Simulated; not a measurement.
ZrO2 under changes of volume

One of the cells (11.730 Å³/atom); the others are scaled copies at fixed shape and fractional positions:

```xyz
12
Lattice="5.1487 0.0000 0.0000 0.0000 5.2023 0.0000 -0.8478 0.0000 5.2552" Properties=species:S:1:pos:R:3 pbc="T T T"
Zr    0.8210    2.3946    3.7259
Zr    3.0560    4.9958    4.1568
Zr    3.4799    2.8077    1.5293
Zr    1.2449    0.2065    1.0983
O    -0.3601    0.8766    4.4474
O     4.2372    3.4777    3.4353
O     4.6611    4.3257    0.8077
O     0.0637    1.7246    1.8199
O     1.4816    3.8710    5.1459
O     2.3954    1.2699    2.7369
O     2.8193    1.3313    0.1093
O     1.9055    3.9324    2.5183
```

```yaml
Program: an electronic-structure code
Functional: r2SCAN
Dispersion: rVV10
Potentials_or_basis: built-in PAW
Cutoff: "500 eV (not typed: the program's choice for these potentials)"
k_mesh: 5 × 5 × 5
Occupations: fermi-dirac, width 0.05 eV
Spin: no spin polarisation
```

| volume (Å³/atom) | energy over the lowest point (meV/atom) | pressure (GPa) | gap on the mesh (eV) | largest force (eV/Å) |
| --- | --- | --- | --- | --- |
| 11.026 | 35.96 | 17.3 | 4.41 | 0.425 |
| 11.261 | 15.40 | 10.9 | 4.32 | 0.279 |
| 11.495 | 3.71 | 5.2 | 4.24 | 0.158 |
| 11.730 | 0.00 | 0.0 | 4.16 | 0.113 |
| 11.965 | 3.49 | -4.7 | 4.08 | 0.181 |
| 12.199 | ? | ? | ? | ? |
| 12.434 | 29.30 | -12.7 | 3.93 | 0.382 |

Task: What does the run at 12.199 Å³/atom give?

Result: Energy over the lowest point 13.47 meV/atom; pressure -8.9 GPa; gap on the mesh 4.00 eV; largest force 0.281 eV/Å.

Worked out: A Birch-Murnaghan fit of order 3 (a polynomial in V^(-2/3)) to the other rows has its minimum at 11.73 Å³/atom with B0 = V·E''(V) = 245 GPa and B' = 4.1 at fixed shape and positions, which overstates the stiffness. It gives 13.44 meV/atom at 12.199 Å³/atom, against the run's 13.47, and -dE/dV = -8.9 GPa, against -8.9. A straight line through the other rows of the gap, of slope -3.98 eV per unit of ln V, gives 4.00 eV, against the run's 4.00.

Energies are extrapolated to zero smearing.

Caveats: odd divisions of the mesh miss points on the zone boundary, where band edges often lie, so the gap on the mesh can be too wide; the PAW data sets come from PBE, with cores solved anew for the run's functional, which leaves a small shift of forces and pressure.

A mesh can miss the band edges. Spin-orbit coupling on Zr is left out.

Run times: 7 timed runs behind this (inputs of 12 atoms) took 23 to 31 s of wall time each (median 25 s), on 2 threads of Arm Neoverse V2. Launch command: `dft run input.yaml --threads 2 --pin off --max-ram 5120MiB --backend cpu --events-out ev --progress --plain --runs-dir out`. The hosts were shared, and the program was a development build.
